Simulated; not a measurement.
The system is NaCrO2.

```
Cr Na O
1.0
     1.49540    0.86337    5.25411
    -1.49540    0.86337    5.25411
     0.00000   -1.72674    5.25411
Cr Na O
1 1 2
Direct
  0.00000 0.00000 0.00000
  0.50000 0.50000 0.50000
  0.73280 0.73280 0.73280
  0.26720 0.26720 0.26720
```

The cell is a database's computed one.

Base run:

| Item | Value |
| --- | --- |
| Program | unnamed code |
| Functional | r2SCAN |
| Potentials or basis | built-in PAW |
| Cutoff | 500 eV (not typed: the program's choice for these potentials) |
| k mesh | 10 × 10 × 10 |
| Occupations | fermi-dirac, width 0.05 eV |
| Spin | collinear spin, ferromagnetic start |
| Starting moments | [3.0, 0.0, 0.0, 0.0] μB |

Its results: band gap on the k mesh 2.47 eV, indirect (least direct gap 2.70 eV); pressure -0.2 GPa; net moment 3.00 μB per cell; site moments Cr +2.47; Na -0.00; O +0.03 μB; largest force 0.095 eV/Å.

Problem. The run is repeated on the same cell with these changes: functional from r2SCAN to revPBE; cutoff from 500 eV (not typed: the program's choice for these potentials) to 420 eV (not typed: the program's choice for these potentials). What comes out?

Solution. Band gap on the k mesh 1.45 eV, indirect (least direct gap 1.67 eV); pressure 8.3 GPa; net moment 3.00 μB per cell; site moments Cr +2.43; Na +0.00; O +0.02 μB; largest force 0.049 eV/Å.

r2SCAN gives the wider gap, since meta-GGAs in the generalised Kohn-Sham scheme recover part of the derivative discontinuity.

Caveats: a cell with one magnetic atom can't hold antiferromagnetic order, which such compounds often take; the PAW data sets come from PBE, with cores solved anew for the run's functional, which leaves a small shift of forces and pressure; the magnetic or orbital state may not be the lowest (some runs).

Wall time of the runs with 4 atoms in the input: revPBE band structure, 13 s; r2SCAN band structure, 27 s. They ran on 2 threads of Arm Neoverse V2. Launch command: `dft run input.yaml --threads 2 --pin off --max-ram 5632MiB --backend cpu --events-out ev --progress --plain --runs-dir out`. This isn't a like-for-like benchmark. The hosts were shared, so the times are rough. The program was a development build.
